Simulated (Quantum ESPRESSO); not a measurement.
# CrBr2 (C2/m) in Quantum ESPRESSO: equation of state

Aim: energy against volume of CrBr2 in PBEsol, for its equilibrium volume and stiffness.

Program: Quantum ESPRESSO 7.5. These are calculated values, not measurements. Logs are shortened: lines on timing, memory, paths and dates and some standing lists are left out, and cuts for length are marked.

### 1 Starting point

Symmetry: C2/m, No. 12, monoclinic system. Conventional cell: a = 7.489 Å, b = 3.662 Å, c = 6.507 Å, α = 90.00°, β = 96.41°, γ = 90.00°. Br (site symmetry m) is surrounded by 2 Cr at 2.55 Å. Around Cr (site symmetry 2/m) lie 4 Br at 2.55 Å.

The cell is a database's computed one.

### 2 Single point, PBEsol, collinear spin, ferromagnetic start, 27.78 Å³/atom

Contents of pw.in:

```
&CONTROL
  calculation = 'scf'
  prefix = 'pwscf'
  outdir = './tmp'
  pseudo_dir = './pseudo'
  tprnfor = .true.
  tstress = .true.
  disk_io = 'nowf'
/
&SYSTEM
  ibrav = 0
  nat = 3
  ntyp = 2
  ecutwfc = 45
  ecutrho = 360
  nbnd = 24
  occupations = 'smearing'
  smearing = 'fd'
  degauss = 0.00367493
  nspin = 2
  starting_magnetization(1) = 0
  starting_magnetization(2) = 0.2143
/
&ELECTRONS
  conv_thr = 6d-10
  electron_maxstep = 120
  mixing_beta = 0.3
/
ATOMIC_SPECIES
Br    79.9040 br_pbesol_v1.4.uspp.F.UPF
Cr    51.9961 cr_pbesol_v1.5.uspp.F.UPF
CELL_PARAMETERS angstrom
   3.6682257341   -1.7936760423    0.0000000000
   3.6682257341    1.7936760423    0.0000000000
  -0.7120092244    0.0000000000    6.3339508813
ATOMIC_POSITIONS crystal
Br     0.3542260000    0.3542260000    0.7667720000
Br     0.6457740000    0.6457740000    0.2332280000
Cr     0.0000000000    0.0000000000    0.0000000000
K_POINTS automatic
8 8 4 0 0 0
```

Potentials or basis: GBRV 1.5 PBEsol.

On the command line:

```sh
OMP_NUM_THREADS=1 mpirun -n 2 pw.x -nk 2 -in pw.in > pw.out
```

pw.out:

```text
This program is part of the open-source Quantum ESPRESSO suite
     for quantum simulation of materials; please cite
         "P. Giannozzi et al., J. Phys.:Condens. Matter 21 395502 (2009);
         "P. Giannozzi et al., J. Phys.:Condens. Matter 29 465901 (2017);
         "P. Giannozzi et al., J. Chem. Phys. 152 154105 (2020);
     in publications or presentations arising from this work. More details at

     Message from routine setup:
     using ibrav=0 with symmetry is DISCOURAGED, use correct ibrav instead

     K-points division:     npool     =       2
     Subspace diagonalization in iterative solution of the eigenvalue problem:
     a serial algorithm will be used

     G-vector sticks info
     --------------------
     sticks:   dense  smooth     PW     G-vecs:    dense   smooth      PW
     Sum        1353     679    217                64921    22979    4125

     Using Slab Decomposition

     bravais-lattice index     =            0
     lattice parameter (alat)  =       7.7163  a.u.
     unit-cell volume          =     562.4726 (a.u.)^3
     number of atoms/cell      =            3
     number of atomic types    =            2
     number of electrons       =        28.00
     number of Kohn-Sham states=           24
     kinetic-energy cutoff     =      45.0000  Ry
     charge density cutoff     =     360.0000  Ry
     scf convergence threshold =      6.0E-10
     mixing beta               =       0.3000
     number of iterations used =            8  plain     mixing
     Exchange-correlation= SLA  PW   PSX  PSC
                           (   1   4  10   8   0   0   0)

     celldm(1)=   7.716276  celldm(2)=   0.000000  celldm(3)=   0.000000
     celldm(4)=   0.000000  celldm(5)=   0.000000  celldm(6)=   0.000000

     crystal axes: (cart. coord. in units of alat)
               a(1) = (   0.898353  -0.439274   0.000000 )
               a(2) = (   0.898353   0.439274   0.000000 )
               a(3) = (  -0.174372   0.000000   1.551193 )

     reciprocal axes: (cart. coord. in units 2 pi/alat)
               b(1) = (  0.556574 -1.138243  0.062565 )
               b(2) = (  0.556574  1.138243  0.062565 )
               b(3) = ( -0.000000  0.000000  0.644665 )

     PseudoPot. # 1 for Br read from file:
     br_pbesol_v1.4.uspp.F.UPF
     Pseudo is Ultrasoft + core correction, Zval =  7.0
     Generated by new atomic code, or converted to UPF format
     Using radial grid of  879 points,  6 beta functions with:
                l(1) =   0
                l(2) =   0
                l(3) =   1
                l(4) =   1
                l(5) =   2
                l(6) =   2
     Q(r) pseudized with  8 coefficients,  rinner =    1.200   1.200   1.200
                                                       1.200   1.200

     PseudoPot. # 2 for Cr read from file:
     cr_pbesol_v1.5.uspp.F.UPF
     Pseudo is Ultrasoft + core correction, Zval = 14.0
     Generated by new atomic code, or converted to UPF format
     Using radial grid of  857 points,  6 beta functions with:
                l(1) =   0
                l(2) =   0
                l(3) =   1
                l(4) =   1
                l(5) =   2
                l(6) =   2
     Q(r) pseudized with  8 coefficients,  rinner =    0.950   0.950   0.950
                                                       0.950   0.950

     atomic species   valence    mass     pseudopotential
     Br                7.00    79.90400     Br( 1.00)
     Cr               14.00    51.99610     Cr( 1.00)

     Starting magnetic structure
     atomic species   magnetization
     Br              0.000
     Cr              0.214

      4 Sym. Ops., with inversion, found

   Cartesian axes

     site n.     atom                  positions (alat units)
         1        Br     tau(   1) = (   0.5027366  -0.0000000   1.1894113  )
         2        Br     tau(   2) = (   1.1195980   0.0000000   0.3617816  )
         3        Cr     tau(   3) = (   0.0000000   0.0000000   0.0000000  )

     number of k points=    78  Fermi-Dirac smearing, width (Ry)=  0.0037
                       cart. coord. in units 2pi/alat
        k(    1) = (   0.0000000   0.0000000   0.0000000), wk =   0.0039062
        k(    2) = (   0.0000000   0.0000000   0.1611663), wk =   0.0078125
        k(    3) = (   0.0000000   0.0000000  -0.3223326), wk =   0.0039062
        k(    4) = (   0.0695717   0.1422803   0.0078207), wk =   0.0156250
        k(    5) = (   0.0695717   0.1422803   0.1689870), wk =   0.0156250
        k(    6) = (   0.0695717   0.1422803  -0.3145119), wk =   0.0156250
[... 70 lines left out ...]
        k(   77) = (  -0.5565739   0.0000000   0.0986010), wk =   0.0078125
        k(   78) = (  -0.5565739   0.0000000  -0.3848979), wk =   0.0039062

     Dense  grid:    64921 G-vectors     FFT dimensions: (  48,  48,  75)

     Smooth grid:    22979 G-vectors     FFT dimensions: (  36,  36,  54)

     Check: negative core charge=   -0.000003
     Generating pointlists ...
     new r_m :   0.2519 (alat units)  1.9434 (a.u.) for type    1
     new r_m :   0.2519 (alat units)  1.9434 (a.u.) for type    2

     Initial potential from superposition of free atoms

     starting charge      26.9999, renormalised to      28.0000

     negative rho (up, down):  5.845E-04 3.774E-04
     Starting wfcs are   18 randomized atomic wfcs +    6 random wfcs

     Self-consistent Calculation

     iteration #  1     ecut=    45.00 Ry     beta= 0.30
     Davidson diagonalization with overlap
     ethr =  1.00E-02,  avg # of iterations =  8.0

     Threshold (ethr) on eigenvalues was too large:
     Diagonalizing with lowered threshold

     Davidson diagonalization with overlap
     ethr =  5.71E-04,  avg # of iterations =  2.7

     negative rho (up, down):  2.971E-04 6.711E-04

     total energy              =    -256.50233752 Ry
     estimated scf accuracy    <       0.18809750 Ry

     total magnetization       =     4.00 Bohr mag/cell
     absolute magnetization    =     4.06 Bohr mag/cell

     iteration #  2     ecut=    45.00 Ry     beta= 0.30
     Davidson diagonalization with overlap
     ethr =  6.72E-04,  avg # of iterations =  1.8

     negative rho (up, down):  0.000E+00 2.092E-03

     total energy              =    -256.52032767 Ry
     estimated scf accuracy    <       0.03730408 Ry
[... 130 lines left out ...]
     total energy              =    -256.53575509 Ry
     estimated scf accuracy    <          9.0E-10 Ry

     total magnetization       =     4.00 Bohr mag/cell
     absolute magnetization    =     4.18 Bohr mag/cell

     iteration # 14     ecut=    45.00 Ry     beta= 0.30
     Davidson diagonalization with overlap
     ethr =  2.62E-12,  avg # of iterations =  3.9

     negative rho (up, down):  0.000E+00 4.786E-03

     Magnetic moment per site  (integrated on atomic sphere of radius R)
     atom   1 (R=0.252)  charge=  4.7038  magn= -0.0118
     atom   2 (R=0.252)  charge=  4.7038  magn= -0.0118
     atom   3 (R=0.252)  charge= 12.0589  magn=  3.4466

     End of self-consistent calculation

     Number of k-points >= 100: set verbosity='high' to print the bands.

     the Fermi energy is     5.5699 ev

!    total energy              =    -256.53575511 Ry
     estimated scf accuracy    <          2.0E-10 Ry
     smearing contrib. (-TS)   =      -0.00004249 Ry
     internal energy E=F+TS    =    -256.53571261 Ry

     The total energy is F=E-TS. E is the sum of the following terms:
     one-electron contribution =    -170.62143056 Ry
     hartree contribution      =      93.15960634 Ry
     xc contribution           =     -61.77628814 Ry
     ewald contribution        =    -117.29760026 Ry

     total magnetization       =     4.00 Bohr mag/cell
     absolute magnetization    =     4.18 Bohr mag/cell

     convergence has been achieved in  14 iterations

     negative rho (up, down):  0.000E+00 4.786E-03

     Forces acting on atoms (cartesian axes, Ry/au):

     atom    1 type  1   force =    -0.00278561    0.00000000   -0.00129619
     atom    2 type  1   force =     0.00278561   -0.00000000    0.00129619
     atom    3 type  2   force =     0.00000000    0.00000000    0.00000000

     Total force =     0.004345     Total SCF correction =     0.000040

     Computing stress (Cartesian axis) and pressure

     negative rho (up, down):  0.000E+00 4.786E-03
          total   stress  (Ry/bohr**3)                   (kbar)     P=       -0.22
  -0.00003553  -0.00000000   0.00002771           -5.23       -0.00        4.08
   0.00000000   0.00001529   0.00000000            0.00        2.25        0.00
   0.00002771   0.00000000   0.00001582            4.08        0.00        2.33

=------------------------------------------------------------------------------=
   JOB DONE.
=------------------------------------------------------------------------------=
```

It took 5.7 min on 2 MPI ranks of Arm Neoverse N1, shared host; peak memory 0.54 GiB.

What came out:

```yaml
Free_energy: -3490.3468 eV
Pressure: 0.0 GPa
Largest_force: 0.079 eV/Å
Band_gap_on_the_k_mesh: 0.39 eV, indirect (least direct gap 0.62 eV)
Net_moment: 4.00 μB per cell
Absolute_moment: 4.18 μB per cell
Site_moments: Br -0.01; Cr +3.45 μB
Valence_electrons_inside_the_program's_atomic_spheres: Br 4.70; Cr 12.06
```

Caveat: this functional lacks dispersion, which binds the layers, so the pressure and a relaxed spacing across them are unreliable.

### 3 Single point, PBEsol, collinear spin, ferromagnetic start, 28.37 Å³/atom

Changes to pw.in since step 2:

```diff
@@ -32,5 +32,5 @@
 CELL_PARAMETERS angstrom
-   3.6682257341   -1.7936760423    0.0000000000
-   3.6682257341    1.7936760423    0.0000000000
-  -0.7120092244    0.0000000000    6.3339508813
+   3.6940591609   -1.8063079799    0.0000000000
+   3.6940591609    1.8063079799    0.0000000000
+  -0.7170235390    0.0000000000    6.3785576389
 ATOMIC_POSITIONS crystal
```

Potentials or basis: GBRV 1.5 PBEsol.

On the command line:

```sh
OMP_NUM_THREADS=1 mpirun -n 2 pw.x -nk 2 -in pw.in > pw.out
```

Run time: 4.9 min. Hardware: 2 MPI ranks of Arm Neoverse N1, shared host; peak memory 0.54 GiB.

Results (log left out):

- Free energy: -3490.3420 eV
- Pressure: -0.9 GPa
- Largest force: 0.111 eV/Å
- Band gap on the k mesh: 0.39 eV, indirect (least direct gap 0.61 eV)
- Net moment: 4.00 μB per cell
- Absolute moment: 4.19 μB per cell
- Site moments: Br -0.02; Cr +3.47 μB
- Valence electrons inside the program's atomic spheres: Br 4.75; Cr 12.07

Caveat: this functional lacks dispersion, which binds the layers, so the pressure and a relaxed spacing across them are unreliable.

(Part 1 of 2 ends here.)
